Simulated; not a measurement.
Runs of the program on LaSb. Symmetry: Fm-3m, No. 225, cubic system. Conventional cell: a = 6.490 Å, b = 6.490 Å, c = 6.490 Å, α = 90.00°, β = 90.00°, γ = 90.00°. La (site symmetry m-3m) is surrounded by 6 Sb at 3.25 Å. Around Sb (site symmetry m-3m) lie 6 La at 3.25 Å.

```csv
task,level,potentials or basis,k mesh,cutoff (eV),smearing,basis error allowed,mesh quality,gap on the mesh (eV),pressure (GPa),V0 of scaled cells (Å³/atom),B0 (GPa)
equation of state,r2SCAN,"all-electron LAPW, scalar-relativistic",7 × 7 × 7,-,fermi-dirac 0.05 eV,0.001 eV/atom,not flagged,-,-,35.35,(a)
band structure,PBEsol,"all-electron LAPW, scalar-relativistic",7 × 7 × 7,163,fermi-dirac 0.05 eV,0.001 eV/atom,not flagged,-,-0.9,-,-
equation of state,PBEsol,"all-electron LAPW, scalar-relativistic",7 × 7 × 7,-,fermi-dirac 0.05 eV,0.001 eV/atom,not flagged,-,-,33.61,(b)
density of states,PBEsol,all-electron PAW datasets made for the crystal,7 × 7 × 7,260,fermi-dirac 0.05 eV,-,not flagged,none,-0.9,-,-
single point,PBEsol,"all-electron LAPW, scalar-relativistic",4 × 4 × 4,163,fermi-dirac 0.03 eV,0.001 eV/atom,coarse,none,-0.8,-,-
phonons,PBEsol,"all-electron LAPW, scalar-relativistic",7 × 7 × 7,175,fermi-dirac 0.05 eV,0.001 eV/atom,not flagged,none,-,-,-
equation of state,LDA,"all-electron LAPW, scalar-relativistic",7 × 7 × 7,-,fermi-dirac 0.05 eV,0.001 eV/atom,not flagged,-,-,32.82,61
band structure,LDA,"all-electron LAPW, scalar-relativistic",7 × 7 × 7,162,fermi-dirac 0.05 eV,0.001 eV/atom,not flagged,-,-2.3,-,-
```

Alike in all rows: no spin polarisation; cell as given.

Q: Estimate the missing entries.

A: (a) 55; (b) 58.

Caveats: some runs use coarse meshes; the program warned that the printed levels may be off, so bands, gaps and densities of states are rough (some runs); the k mesh is thin for a metal, which can move the energy by tens of meV per atom (some runs); a metal's response needs a denser mesh (some runs).

A k mesh can miss the band edges, and the runs leave out spin-orbit coupling on La, Sb.

A gap of «none» marks a metal or a gap under the smearing width.

Not every run made on this cell is shown here.

Cost: 8 timed runs behind this needed 1.9 to 95 s of wall time each (median 13 s), on 2 threads of various AMD EPYC and Arm Neoverse processors. Of these: PBEsol single point, 1.9 s; PBEsol band structure, 4.5 s; LDA band structure, 4.6 s; PBEsol equation of state, 61 s; LDA equation of state, 64 s; r2SCAN equation of state, 95 s. The times give a sense of scale, and aren't a controlled comparison. The hosts were shared with other jobs. The program was a development build.
